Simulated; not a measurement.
Input of a run:

Contents of input.yaml:

```yaml
crystal:
  lattice:
    - [1.87615, 1.0831957075, 9.175]
    - [-1.87615, 1.0831957075, 9.175]
    - [0.0, -2.1663914151, 9.175]
  atoms:
    - { symbol: "Y", position: [0.78317, 0.78317, 0.78317] }
    - { symbol: "Y", position: [0.21683, 0.21683, 0.21683] }
    - { symbol: Cl, position: [0.6117, 0.6117, 0.6117] }
    - { symbol: Cl, position: [0.3883, 0.3883, 0.3883] }
hamiltonian:
  xc: pbesol
  pseudopotentials: { kind: paw_fr }
magnetization:
  noncollinear: true
  spin_orbit: true
kpoints:
  mp_grid: { grid: [8, 8, 8] }
  band_path:
    path:
      - [[0.0, 0.0, 0.0], [0.5, 0.0, 0.0], [0.5, 0.1759586935, -0.1759586935]]
      - [[0.8240413065, 0.5, 0.1759586935], [0.5, 0.5, 0.5], [0.0, 0.0, 0.0], [0.3379793468, 0.0, -0.3379793468]]
      - [[0.6620206532, 0.3379793468, 0.0], [0.5, 0.5, 0.0], [0.6620206532, 0.6620206532, 0.1759586935], [0.5, 0.5, 0.5]]
      - [[0.5, 0.0, 0.0], [0.8240413065, 0.3379793468, 0.3379793468]]
    npoints: 14
scf:
  occupations: { method: fermi_dirac, width: 0.05 }
  n_extra_bands: 10
output:
  forces: true
  stress: true
  eigenvalues: true
  fatbands: false
```

Potentials or basis: built-in PAW.

The run is started by

```bash
$ dft run input.yaml --threads 2 --pin off --max-ram 5632MiB --backend cpu --events-out ev --progress --plain --runs-dir out
```

**Question.** Predict the band gap on the k mesh.

**Answer.** None (metal or under the smearing width).

**Question.** What does it give for the largest force?

**Answer.** 0.146 eV/Å.

**Question.** What does it give for the pressure?

**Answer.** -0.6 GPa.

Forces in eV/Å, atoms in the order of the input:
```
Y    0.000  0.000 -0.146
Y    0.000  0.000  0.146
Cl   0.000  0.000 -0.037
Cl   0.000  0.000  0.037
```

Caveat: the PAW data sets come from PBE, with cores solved anew for the run's functional, which leaves a small shift of forces and pressure.

Run time: the PBEsol band structure with spin-orbit coupling behind this (4 atoms in its input) took 90 s on 2 threads of Arm Neoverse V1, with a peak memory of 0.88 GiB. The host was shared, so the time is rough. The program was a development build.
